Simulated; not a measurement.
The system is EuNi2As2.

```
CELL_PARAMETERS angstrom
-2.04372 2.04372 5.06339
2.04372 -2.04372 5.06339
2.04372 2.04372 -5.06339
ATOMIC_POSITIONS crystal
Eu 0.00000 0.00000 0.00000
As 0.36460 0.36460 0.00000
As 0.63540 0.63540 0.00000
Ni 0.25000 0.75000 0.50000
Ni 0.75000 0.25000 0.50000
```

The cell is a database's computed one.

```yaml
Program: an electronic-structure code
Task: relaxation of cell and atoms
Functional: revPBE
Dispersion: D3(BJ)
Potentials_or_basis: built-in PAW
Cutoff: "420 eV (not typed: the program's choice for these potentials)"
k_mesh: 9 × 9 × 9
Occupations: fermi-dirac, width 0.05 eV
Spin: collinear spin, ferromagnetic start
Starting_moments: "[7.0, 0.0, 0.0, 1.0, 1.0] μB"
```

At the start: volume 16.92 Å³/atom.

Problem. Where does the relaxation end?

Solution. It ends after 5 steps and the volume is 16.02 Å³/atom (-5.3 %); space group I4/mmm (No. 139, to 0.05 Å); moment 6.75 μB per cell.

Step by step:
| step | energy change (eV) | largest force (eV/Å) | volume (Å³) |
| --- | --- | --- | --- |
| 1 | 0.0000 | 0.4099 | 84.59 |
| 2 | -0.0862 | 0.0694 | 80.12 |
| 3 | -0.0869 | 0.0031 | 80.21 |
| 4 | -0.0870 | 0.0004 | 80.10 |
| 5 | -0.0851 | 0.0004 | 80.10 |

Final structure:
```
CELL_PARAMETERS angstrom
-2.00827 2.00827 4.96518
2.00827 -2.00827 4.96518
2.00827 2.00827 -4.96518
ATOMIC_POSITIONS crystal
Eu 0.00000 0.00000 0.00000
As 0.37077 0.37077 0.00000
As 0.62923 0.62923 0.00000
Ni 0.25000 0.75000 0.50000
Ni 0.75000 0.25000 0.50000
```

Caveat: the plane-wave basis is chosen anew once the cell has moved, so the energies of steps on either side of that aren't comparable; without U or exact exchange the f levels are misplaced, which can close gaps and shift moments and volumes; the PAW data sets come from PBE, with cores solved anew for the run's functional, which leaves a small shift of forces and pressure.

The revPBE+D3(BJ) cell relaxation behind this (5 atoms in its input) needed 93 s of wall time on 2 threads of Intel Xeon Platinum 8375C (Ice Lake), with a peak memory of 0.85 GiB. Command: `dft run input.yaml --threads 2 --pin off --max-ram 5632MiB --backend cpu --events-out ev --progress --plain --runs-dir out`. The host was shared, and the program was a development build.
